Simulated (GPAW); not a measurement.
Here is a GPAW 26.7.0 calculation.

run.py

```python
from ase.filters import FrechetCellFilter
from ase.io import read, write
from ase.optimize import BFGS
from gpaw import GPAW, PW

atoms = read('POSCAR')

calc = GPAW(mode=PW(800),
            xc='PBE',
            kpts={'size': (8, 8, 8), 'gamma': True},
            occupations={'name': 'fermi-dirac', 'width': 0.05},
            nbands=15,
            convergence={'density': 1e-05, 'forces': 0.0001},
            maxiter=150,
            txt='gpaw.txt')
atoms.calc = calc
opt = BFGS(FrechetCellFilter(atoms), trajectory='relax.traj', logfile='-')
done = opt.run(fmax=0.02, steps=60)
calc.write('gs.gpw')
write('result.traj', atoms)
print('Converged:', done)
print('Cell:', atoms.cell.cellpar().round(4))
print('Volume:', round(atoms.get_volume(), 4))
print(atoms.get_scaled_positions().round(5))
```

File POSCAR:

```
LiHg
1.0
    3.2870000000      0.0000000000      0.0000000000
    0.0000000000      3.2870000000      0.0000000000
    0.0000000000      0.0000000000      3.2870000000
Hg Li
1 1
Direct
    0.5000000000      0.5000000000      0.5000000000
    0.0000000000      0.0000000000      0.0000000000
```

Potentials or basis: GPAW PAW data sets (gpaw-data 1.2.1), pw.

Run with:

```console
$ OMP_NUM_THREADS=1 python run.py
```

Task: Estimate the relaxed cell.

Result: a = 3.361 Å, b = 3.361 Å, c = 3.361 Å, α = 90.00°, β = 90.00°, γ = 90.00°.

Task: What does it give for the band gap on the k mesh?

Result: None (metal or under the smearing width).

Task: What does it give for the relaxed volume?

Result: 18.99 Å³/atom.

Final structure:
```
CELL_PARAMETERS angstrom
3.36116 0.00000 0.00000
0.00000 3.36116 0.00000
0.00000 0.00000 3.36116
ATOMIC_POSITIONS crystal
Hg 0.50000 0.50000 0.50000
Li 0.00000 0.00000 0.00000
```

Caveat: the real-space grid changes only in steps as the cell moves. PBE usually gives volumes a little too large and moduli too small.

Cost: the PBE cell relaxation behind this (2 atoms in its input) needed 73 s (wall time) on one thread of Arm Neoverse V1. The host was shared with other jobs, which can slow a run.
